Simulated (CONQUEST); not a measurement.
# MoP under changes of volume

One of the cells (14.353 Å³/atom); the others are scaled copies at fixed shape and fractional positions:

```
CELL_PARAMETERS angstrom
3.19100 0.00000 0.00000
0.00000 3.22300 0.00000
0.00000 0.00000 5.58240
ATOMIC_POSITIONS crystal
Mo 0.00000 0.00000 0.00000
Mo 0.00000 0.50000 0.50000
P 0.50000 0.00000 0.33333
P 0.50000 0.50000 0.83333
```

- Program: CONQUEST 1.3
- Functional: PBE
- Potentials or basis: PseudoDojo NC PBE, DZ, grid of 32 × 32 × 60 points
- k mesh: 8 × 8 × 5
- Occupations: fermi-dirac, width 0.05 eV
- Spin: no spin polarisation

| volume (Å³/atom) | energy over the lowest point (meV/atom) | pressure (GPa) | largest force (eV/Å) |
| --- | --- | --- | --- |
| 13.492 | 184.31 | 37.1 | 0.016 |
| 13.779 | ? | ? | ? |
| 14.066 | 78.27 | 22.5 | 0.012 |
| 14.353 | 43.67 | 16.3 | 0.016 |
| 14.640 | 19.97 | 10.6 | 0.015 |
| 14.927 | 5.65 | 5.6 | 0.011 |
| 15.214 | 0.00 | 0.7 | 0.014 |

**Question.** What does the run at 13.779 Å³/atom give?

**Answer.** Energy over the lowest point 124.66 meV/atom; pressure 29.5 GPa; largest force 0.015 eV/Å.

Worked out: A Birch-Murnaghan fit of order 3 (a polynomial in V^(-2/3)) to the other rows has its minimum at 15.28 Å³/atom, just outside them, with B0 = V·E''(V) = 224 GPa and B' = 4.7 at fixed shape and positions, which overstates the stiffness. It gives 124.63 meV/atom at 13.779 Å³/atom, against the run's 124.66, and -dE/dV = 29.5 GPa, against 29.5.

Energies are extrapolated to zero smearing.

Caveats: the atomic basis is small; the basis of atomic orbitals isn't converged, which shifts pressures, moduli and gaps.

Run times: 7 timed runs behind this (PBE equation of state) took 31 to 37 s of wall time each (median 35 s), on one thread of AMD EPYC 9R45 (Zen 5). Launch command: `OMP_NUM_THREADS=1 Conquest`. The hosts were shared with other jobs, which can slow a run.
